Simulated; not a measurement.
## GdCdPd: what a change of scf.eigensolver.kind, hamiltonian.hubbard does

Level of theory: PBEsol, collinear spin, scalar-relativistic; plane waves to 420 eV (PAW set soft_2), k-mesh 8×6×6. These are the settings of the reference run.

Cell:

```cif
data_structure
_symmetry_space_group_name_H-M 'P 1'
_symmetry_Int_Tables_number 1
_cell_length_a 3.9043
_cell_length_b 7.5273
_cell_length_c 7.5273
_cell_angle_alpha 120.010
_cell_angle_beta 90.000
_cell_angle_gamma 90.000
_cell_volume 191.56
loop_
_atom_site_label
_atom_site_type_symbol
_atom_site_fract_x
_atom_site_fract_y
_atom_site_fract_z
_atom_site_occupancy
Cd1 Cd 0.00000 0.25588 0.00009 1
Cd2 Cd 0.00000 0.74428 0.74428 1
Cd3 Cd 0.00000 0.00009 0.25588 1
Gd1 Gd 0.50000 0.59510 0.00003 1
Gd2 Gd 0.50000 0.40500 0.40500 1
Gd3 Gd 0.50000 0.00003 0.59510 1
Pd1 Pd 0.00000 0.66673 0.33334 1
Pd2 Pd 0.00000 0.33334 0.66673 1
Pd3 Pd 0.50000 0.00000 0.00000 1
```

The reference run of this cell is solved again as a single point with these keys changed:

| key | reference run | changed run |
| --- | --- | --- |
| scf.eigensolver.kind | not typed | davidson |
| hamiltonian.hubbard | not typed | {sites: [{species: Gd, l: f, u_eff: 1.0}], double_counting: fll} |

Does this change matter?



| quantity | reference run | changed run |
| --- | --- | --- |
| pressure (GPa) | 0.0 | -0.1 |
| largest force (eV/Å) | 0.00 | 0.01 |
| gap on the mesh (eV) | 0.00 | 0.00 |
| moment of the cell (μB) | 21.46 | 21.73 |

The Hamiltonian isn't the same, so energies aren't compared. It took 28 iterations.

Caveats: the reference run: Gd without a U keeps its half-filled shell, but its 4f levels lie too near the Fermi level; the reference run: open f or d shells may hold a state above the lowest; a single point, atoms not relaxed again; a change of U can also leave the f or d shell in another state.

Run times: of two timed runs behind this (inputs of 9 atoms), the shorter needed 3 min of wall time and the longer 5.7 min, on 8 threads of Arm Neoverse V2. Among them: PBEsol cell relaxation, 5.7 min. Launch command: `dft run input.yaml --threads 8 --pin off --max-ram 14336MiB --backend cpu --events-out ev --progress --plain --runs-dir out`. The hosts were shared with other jobs. The program was a development build.
